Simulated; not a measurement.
## Tl2S: convergence with smearing width

Input of the first run (smearing width 0.3 eV); the others differ in this setting and in those tied to it:

Contents of input.yaml:

```yaml
crystal:
  lattice:
    - [4.05, 0.0, 0.0]
    - [-2.025, 3.5074028853, 0.0]
    - [0.0, 0.0, 6.0633333333]
  atoms:
    - { symbol: Tl, position: [0.673663, 0.338511, 0.263706] }
    - { symbol: Tl, position: [0.324603, 0.660189, 0.73228] }
    - { symbol: S, position: [0.007364, 0.008602, -0.006494] }
hamiltonian:
  xc: pbe
  pseudopotentials: { kind: paw }
kpoints:
  mp_grid: { grid: [6, 6, 3] }
scf:
  occupations: { method: gaussian, width: 0.3 }
output:
  forces: true
  stress: true
  eigenvalues: true
```

Potentials or basis: built-in PAW.

Launch:

```console
$ dft run input.yaml --threads 2 --pin off --max-ram 5632MiB --backend cpu --events-out ev --progress --plain --runs-dir out
```

The cell isn't the ideal one: atoms moved at random, drawn with an rms of 0.05 Å.

The cell comes from a database or a generator and needn't be the stable form of this composition.

Hardware: 2 threads of Intel(R) Xeon(R) Processor @ 2.50GHz (Skylake/Cascade Lake) (shared host).

| smearing width | energy less the tightest run, at zero smearing (meV/atom) | pressure (GPa) | largest force (eV/Å) | SCF cycles | CPU time (s) | peak memory (GiB) |
| --- | --- | --- | --- | --- | --- | --- |
| 0.3 eV | -0.89 | 4.51 | 0.600 | 6 | 12 | 0.43 |
| 0.2 eV | -0.46 | 4.54 | 0.595 | 6 | 13 | 0.43 |
| 0.15 eV | -0.28 | 4.56 | 0.590 | 6 | 13 | 0.43 |
| 0.1 eV | -0.14 | 4.60 | 0.582 | 6 | 13 | 0.43 |
| 0.05 eV | -0.10 | 4.65 | 0.572 | 6 | 13 | 0.43 |
| 0.025 eV | -0.05 | 4.65 | 0.571 | 6 | 13 | 0.43 |
| 0.01 eV | -0.01 | 4.65 | 0.571 | 6 | 14 | 0.43 |
| 0.005 eV | 0.00 | 4.65 | 0.571 | 7 | 14 | 0.43 |

Against the tightest run, the energy stays within 1 meV/atom from 0.3 eV on; the pressure stays within 0.1 GPa from 0.15 eV on; the largest force stays within 0.005 eV/Å from 0.05 eV on. Narrower smearing needs a denser k mesh, so at a fixed mesh the narrowest width isn't the most accurate. The tightest run that finished is the yardstick and may itself not be fully converged.

The run has no spin-orbit coupling, so splittings on Tl are missing.
